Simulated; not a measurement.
# TaSe2 under changes of volume

One of the cells (23.469 Å³/atom); the others are scaled copies at fixed shape and fractional positions:

```
Ta Se
1.0
     3.50985    0.00000    0.00000
    -1.75492    3.03962    0.00000
     0.00000    0.00000    6.59960
Ta Se
1 2
Cartesian
  0.0000 0.0000 0.0000
  0.0000 2.0264 1.6275
  1.7549 1.0132 4.9721
```

The cell is a database's computed one.

```yaml
Program: an electronic-structure code
Functional: PBE
Potentials_or_basis: built-in PAW polarizable
Cutoff: "420 eV (not typed: the program's choice for these potentials)"
k_mesh: 9 × 9 × 4
Occupations: fermi-dirac, width 0.05 eV
Spin: no spin polarisation
```

```tsv
volume (Å³/atom)	energy over the lowest point (meV/atom)	pressure (GPa)	largest force (eV/Å)
22.061	42.16	8.6	1.291
22.531	?	?	?
23.000	7.50	3.5	0.607
23.469	0.69	1.3	0.303
23.939	0.00	-0.7	0.021
24.408	4.83	-2.5	0.241
24.878	14.63	-4.1	0.484
```

Problem. What does the run at 22.531 Å³/atom give?

Solution. Energy over the lowest point 21.08 meV/atom; pressure 5.9 GPa; largest force 0.936 eV/Å.

Worked out: A Birch-Murnaghan fit of order 3 (a polynomial in V^(-2/3)) to the other rows has its minimum at 23.76 Å³/atom with B0 = V·E''(V) = 99 GPa and B' = 4.2 at fixed shape and positions, which overstates the stiffness. It gives 21.05 meV/atom at 22.531 Å³/atom, against the run's 21.08, and -dE/dV = 5.9 GPa, against 5.9.

Energies are extrapolated to zero smearing.

Caveats: this functional lacks dispersion, which binds the layers, so the pressure and a relaxed spacing across them are unreliable; forces of over 1 eV/Å show positions far from the minimum, so gaps and moduli don't describe the material at rest (some runs).

Run times: 7 timed runs behind this (PBE single point; inputs of 3 atoms) took 1.3 to 1.8 s of wall time each (median 1.7 s), on 2 threads of Intel Xeon Platinum 8581C (Emerald Rapids). Launch command: `dft run input.yaml --threads 2 --pin off --max-ram 5120MiB --backend cpu --events-out ev --progress --plain --runs-dir out`. The hosts were shared, so the times are rough. The program was a development build.
